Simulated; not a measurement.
# Barrier of one jump, F in AlP

These are results of an electronic-structure code, DFT PBEsol, scalar-relativistic, plane waves, PAW, not measurements. Run with 420 eV cutoff, 2×2×2 k-mesh, Gaussian smearing of 0.02 eV, no spin polarisation.

In a supercell of 32 host sites with charge -1, interstitial F hops to an equivalent place, moving 3.18 Å between the relaxed ends. Climbing-image nudged elastic band at fixed cell with images 0 (start) to 6 (end), the path measured over all atoms, converged to 0.05 eV/Å; the order of the saddle wasn't checked, and the small cell leaves errors of about a tenth of an eV.

Command:

```bash
dft run input.yaml --threads 4 --pin off --max-ram 8192MiB --backend cpu --events-out ev --progress --plain --runs-dir out
```

Input:

```yaml
crystal:
  lattice:
    - [3.8616872883, 6.6886385864, 0.0]
    - [3.8616872884, -6.6886385864, 0.0]
    - [0.0, 0.0, -12.6792607023]
  atoms:
    - { symbol: Al, position: [0.1671789163, 0.3343446413, 0.496920055] }
    - { symbol: Al, position: [0.17802884, 0.3560743936, 1.0038543187] }
    - { symbol: Al, position: [0.16695903, 0.8339633207, 0.4987582527] }
    - { symbol: Al, position: [0.1429363366, 0.8507888006, 0.9946604393] }
    - { symbol: Al, position: [0.6651270708, 0.3302505489, 0.5032085034] }
    - { symbol: Al, position: [0.6639385627, 0.3278684262, 1.0024684026] }
    - { symbol: Al, position: [0.6670026829, 0.8339456434, 0.4987667954] }
    - { symbol: Al, position: [0.7079265711, 0.8507491248, 0.9946596666] }
    - { symbol: Al, position: [0.3369516519, 0.6739055942, 0.2388569528] }
    - { symbol: Al, position: [0.3292669196, 0.6584629853, 0.7449293036] }
    - { symbol: Al, position: [0.3344966413, 0.1695412413, 0.2507440711] }
    - { symbol: Al, position: [0.3294035912, 0.1620568654, 0.752089371] }
    - { symbol: Al, position: [0.8312244941, 0.6624316844, 0.256200581] }
    - { symbol: Al, position: [0.8334293544, 0.6668011769, 0.7491667864] }
    - { symbol: Al, position: [0.8350545367, 0.1695557798, 0.2507567444] }
    - { symbol: Al, position: [0.8327472361, 0.1620645696, 0.7520895067] }
    - { symbol: P, position: [0.1705979861, 0.3411822133, 0.3100093792] }
    - { symbol: P, position: [0.1665706456, 0.3330560421, 0.8139147577] }
    - { symbol: P, position: [0.1687212845, 0.834811247, 0.3120546658] }
    - { symbol: P, position: [0.1683459374, 0.8251212335, 0.8072605746] }
    - { symbol: P, position: [0.6647463463, 0.3295000747, 0.3180072624] }
    - { symbol: P, position: [0.6657313767, 0.3313725653, 0.8130276924] }
    - { symbol: P, position: [0.6661094078, 0.8348166008, 0.3120591884] }
    - { symbol: P, position: [0.6568486614, 0.8251310253, 0.8072596834] }
    - { symbol: P, position: [0.3497698226, 0.6994778916, 0.0527554224] }
    - { symbol: P, position: [0.3330625793, 0.6661277596, 0.5586053434] }
    - { symbol: P, position: [0.3371619115, 0.1782694209, 0.0657070182] }
    - { symbol: P, position: [0.3308933956, 0.1665321564, 0.5636452563] }
    - { symbol: P, position: [0.8236408833, 0.6471795053, 0.0730055482] }
    - { symbol: P, position: [0.8328896344, 0.665757613, 0.5612630669] }
    - { symbol: P, position: [0.8410888523, 0.1782213269, 0.0657122345] }
    - { symbol: P, position: [0.8356489255, 0.1665231563, 0.5636400201] }
    - { symbol: F, position: [-0.0162725168, -0.0326538152, 0.9412355603] }
total_charge: -1
basis:
  ecutwfc: 420
  xc_grid: 2
kpoints:
  mp_grid: { grid: [2, 2, 2], shift: [0.0, 0.0, 0.0] }
hamiltonian:
  xc: pbesol
scf:
  occupations: { method: gaussian, width: 0.02 }
output:
  forces: true
neb:
  images: 5
  f_tol: 0.05
  max_iterations: 70
  order_check: false
  final_atoms:
    - { symbol: Al, position: [0.1620645696, 0.3293173335, 0.5020895067] }
    - { symbol: Al, position: [0.1695557798, 0.3345012431, 1.0007567444] }
    - { symbol: Al, position: [0.1620568654, 0.8326532742, 0.502089371] }
    - { symbol: Al, position: [0.1695412413, 0.8350445999, 1.0007440711] }
    - { symbol: Al, position: [0.6584629853, 0.3291960658, 0.4949293036] }
    - { symbol: Al, position: [0.6739055942, 0.3369539424, 0.9888569528] }
    - { symbol: Al, position: [0.6668011769, 0.8333718225, 0.4991667864] }
    - { symbol: Al, position: [0.6624316844, 0.8312071903, 1.006200581] }
    - { symbol: Al, position: [0.3302505489, 0.6651234781, 0.2532085034] }
    - { symbol: Al, position: [0.3278684262, 0.6639298635, 0.7524684026] }
    - { symbol: Al, position: [0.3343446413, 0.1671657249, 0.246920055] }
    - { symbol: Al, position: [0.3560743936, 0.1780455536, 0.7538543187] }
    - { symbol: Al, position: [0.8339633207, 0.6670042908, 0.2487582527] }
    - { symbol: Al, position: [0.8507888006, 0.707852464, 0.7446604393] }
    - { symbol: Al, position: [0.8339456434, 0.1669429606, 0.2487667954] }
    - { symbol: Al, position: [0.8507491248, 0.1428225537, 0.7446596666] }
    - { symbol: P, position: [0.1665231563, 0.3308742308, 0.3136400201] }
    - { symbol: P, position: [0.1782213269, 0.3371324746, 0.8157122345] }
    - { symbol: P, position: [0.1665321564, 0.8356387608, 0.3136452563] }
    - { symbol: P, position: [0.1782694209, 0.8411075094, 0.8157070182] }
    - { symbol: P, position: [0.6661277596, 0.3330651803, 0.3086053434] }
    - { symbol: P, position: [0.6994778916, 0.349708069, 0.8027554224] }
    - { symbol: P, position: [0.665757613, 0.8328679787, 0.3112630669] }
    - { symbol: P, position: [0.6471795053, 0.823538622, 0.8230055482] }
    - { symbol: P, position: [0.3295000747, 0.6647537284, 0.0680072624] }
    - { symbol: P, position: [0.3313725653, 0.6656411885, 0.5630276924] }
    - { symbol: P, position: [0.3411822133, 0.1705842273, 0.0600093792] }
    - { symbol: P, position: [0.3330560421, 0.1664853965, 0.5639147577] }
    - { symbol: P, position: [0.834811247, 0.6660899625, 0.0620546658] }
    - { symbol: P, position: [0.8251212335, 0.6567752961, 0.5572605746] }
    - { symbol: P, position: [0.8348166008, 0.168707193, 0.0620591884] }
    - { symbol: P, position: [0.8251310253, 0.1682823639, 0.5572596834] }
    - { symbol: F, position: [-0.0326538152, -0.0163812984, 0.6912355603] }
```

Course of the band:

| iteration | largest band force (eV/Å) | climbing image | energies over image 0 (eV) |
| --- | --- | --- | --- |
| 1 | 2.128 | none | 0.000 0.673 1.848 2.406 1.815 0.617 0.000 |
| 2 | 0.759 | none | 0.000 0.456 1.354 1.780 1.271 0.386 0.000 |
| 3 | 0.492 | 3 | 0.000 0.395 1.207 1.640 1.208 0.363 0.000 |
| 4 | 0.202 | 3 | 0.000 0.378 1.184 1.612 1.177 0.335 0.000 |
| 5 | 0.093 | 3 | 0.000 0.372 1.185 1.605 1.163 0.322 0.000 |
| 6 | 0.210 | 3 | 0.000 0.293 1.146 1.602 1.160 0.321 0.000 |
| 7 | 0.104 | 3 | 0.000 0.296 1.151 1.601 1.162 0.327 0.000 |
| 8 | 0.057 | 3 | 0.000 0.298 1.148 1.600 1.162 0.328 0.000 |
| 9 | 0.034 | 3 | 0.000 0.313 1.160 1.600 1.163 0.329 0.000 |

Final band:

| image | path (Å) | E − E(0) (eV) | F x (Å) | F y (Å) | F z (Å) | force on F (eV/Å) |
| --- | --- | --- | --- | --- | --- | --- |
| 0 | 0.00 | 0.000 | -0.189 | 0.110 | -11.934 | 0.00 |
| 1 | 0.68 | 0.313 | -0.270 | -0.046 | -11.586 | 0.90 |
| 2 | 1.37 | 1.160 | -0.245 | 0.008 | -11.027 | 1.04 |
| 3 | 2.05 | 1.600 | -0.171 | -0.072 | -10.384 | 0.02 |
| 4 | 2.66 | 1.163 | -0.127 | -0.067 | -9.787 | 1.27 |
| 5 | 3.27 | 0.329 | -0.119 | -0.067 | -9.213 | 1.02 |
| 6 | 3.88 | 0.000 | -0.189 | -0.109 | -8.764 | 0.00 |

Barrier 1.60 eV. It took 4.7 min on 4 threads of Intel(R) Xeon(R) Platinum 8488C (Sapphire Rapids) (shared host), peak memory 3.1 GiB.